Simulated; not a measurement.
Crystal: TaRu.

```xyz
2
Lattice="3.0530 0.0000 0.0000 0.0000 3.0530 0.0000 0.0000 0.0000 3.3890" Properties=species:S:1:pos:R:3 pbc="T T T"
Ta    1.5265    1.5265    1.6945
Ru    0.0000    0.0000    0.0000
```

| Quantity | Value |
| --- | --- |
| Program | unnamed code |
| Task | relaxation of cell and atoms |
| Functional | PBEsol |
| Dispersion | D4 |
| Potentials or basis | built-in PAW |
| Cutoff | 420 eV (not typed: the program's choice for these potentials) |
| k mesh | 9 × 9 × 8 |
| Occupations | fermi-dirac, width 0.05 eV |
| Spin | no spin polarisation |

At the start: volume 15.79 Å³/atom.

Problem. How do energy, volume and symmetry change on relaxing?

Solution. It ends after 5 steps and the volume is 15.36 Å³/atom (-2.7 %); space group P4/mmm (No. 123, to 0.05 Å).

The path:
```
step  energy change (eV)  largest force (eV/Å)  volume (Å³)
   1              0.0000                0.0000        31.59
   2             -0.0206                0.0000        30.81
   3             -0.0210                0.0000        30.72
   4             -0.0210                0.0000        30.72
   5             -0.0207                0.0000        30.72
```

Final structure:
```
Ta Ru
1.0
     3.02006    0.00000    0.00000
     0.00000    3.02006    0.00000
     0.00000    0.00000    3.36830
Ta Ru
1 1
Direct
  0.50000 0.50000 0.50000
  0.00000 0.00000 0.00000
```

Caveat: the plane-wave basis is chosen anew once the cell has moved, so the energies of steps on either side of that aren't comparable; pairwise dispersion overbinds metals, which lowers pressure and volume; the PAW data sets come from PBE, with cores solved anew for the run's functional, which leaves a small shift of forces and pressure.

Cost: the PBEsol+D4 cell relaxation behind this (2 atoms in its input) took 8.2 s (wall time) on 2 threads of AMD EPYC 7R13 (Zen 3), with a peak memory of 0.41 GiB. Launch command: `dft run input.yaml --threads 2 --pin off --max-ram 5632MiB --backend cpu --events-out ev --progress --plain --runs-dir out`. The host was shared with other jobs. The program was a development build.
